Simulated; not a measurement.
SnS:

```xyz
2
Lattice="0.0000 2.9000 2.9000 2.9000 0.0000 2.9000 2.9000 2.9000 0.0000" Properties=species:S:1:pos:R:3 pbc="T T T"
Sn    2.9000    2.9000    2.9000
S     0.0000    0.0000    0.0000
```

Measurements of this composition are mostly on another form, of space group No. 62.

```yaml
Program: an electronic-structure code
Task: relaxation of cell and atoms
Functional: revPBE
Dispersion: D4
Potentials_or_basis: built-in PAW
Cutoff: "420 eV (not typed: the program's choice for these potentials)"
k_mesh: 8 × 8 × 8
Occupations: fermi-dirac, width 0.05 eV
Spin: no spin polarisation
```

At the start: volume 24.39 Å³/atom.

How do energy, volume and symmetry change on relaxing?

It ends after 4 steps and the volume is 23.85 Å³/atom (-2.2 %); space group Fm-3m (No. 225, to 0.05 Å).

Step by step:
```
step  energy change (eV)  largest force (eV/Å)  volume (Å³)
   1              0.0000                0.0000        48.78
   2             -0.0039                0.0000        47.20
   3             -0.0046                0.0000        47.69
   4             -0.0044                0.0000        47.69
```

Final structure:
```
Sn S
1.0
     0.00000    2.87834    2.87834
     2.87834    0.00000    2.87834
     2.87834    2.87834    0.00000
Sn S
1 1
Direct
  0.50000 0.50000 0.50000
  0.00000 0.00000 0.00000
```

Caveat: the plane-wave basis is chosen anew once the cell has moved, so the energies of steps on either side of that aren't comparable; the PAW data sets come from PBE, with cores solved anew for the run's functional, which leaves a small shift of forces and pressure.

The revPBE+D4 cell relaxation behind this (2 atoms in its input) needed 3.8 s (wall time) on 2 threads of Arm Neoverse V1, with a peak memory of 0.32 GiB. Command: `dft run input.yaml --threads 2 --pin off --max-ram 5632MiB --backend cpu --events-out ev --progress --plain --runs-dir out`. The host was shared, and the program was a development build.
